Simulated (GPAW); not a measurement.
## AlAs: dielectric tensor with LDA

**The experiment to reproduce.**

From a printed reference work, textbook, for a bulk crystal of AlAs: high-frequency dielectric constant 8.16.

The system is AlAs.

```xyz
2
Lattice="0.0000 2.8304 2.8304 2.8304 0.0000 2.8304 2.8304 2.8304 0.0000" Properties=species:S:1:pos:R:3 pbc="T T T"
As    4.2456    4.2456    4.2456
Al    0.0000    0.0000    0.0000
```

```json
{
  "Program": "GPAW 26.7.0",
  "Task": "dielectric tensor",
  "Functional": "LDA",
  "Potentials or basis": "the program's PAW data sets (release 1.2.1) made for this functional",
  "Cutoff": "400 eV",
  "Basis": "pw",
  "k mesh": "7 × 7 × 7",
  "Occupations": "fermi-dirac, width 0.001 eV",
  "Spin": "no spin polarisation",
  "Response ecut": "80 eV",
  "Maxiter": "150",
  "Response k mesh": "20 × 20 × 20",
  "Response bands": "24",
  "Kernels": "[\"RPA\"]",
  "Coarser k mesh": "20 × 20 × 20"
}
```

The band gap on the k mesh is 1.45 eV, indirect (least direct gap 1.87 eV) and the electronic dielectric tensor (diagonal) is 8.89.

Electronic dielectric tensor:
```
8.89 0.00 0.00
0.00 8.89 0.00
0.00 0.00 8.89
```

It took 99 s on 1 thread of Arm Neoverse V1 (shared host), peak memory 0.39 GiB.

Against the measured high-frequency dielectric constant of AlAs, 8.16 (a printed reference work, textbook), the calculated 8.89 is off by +9.0 %.

Caveat: the long-wavelength limit can be off by a per cent or two.
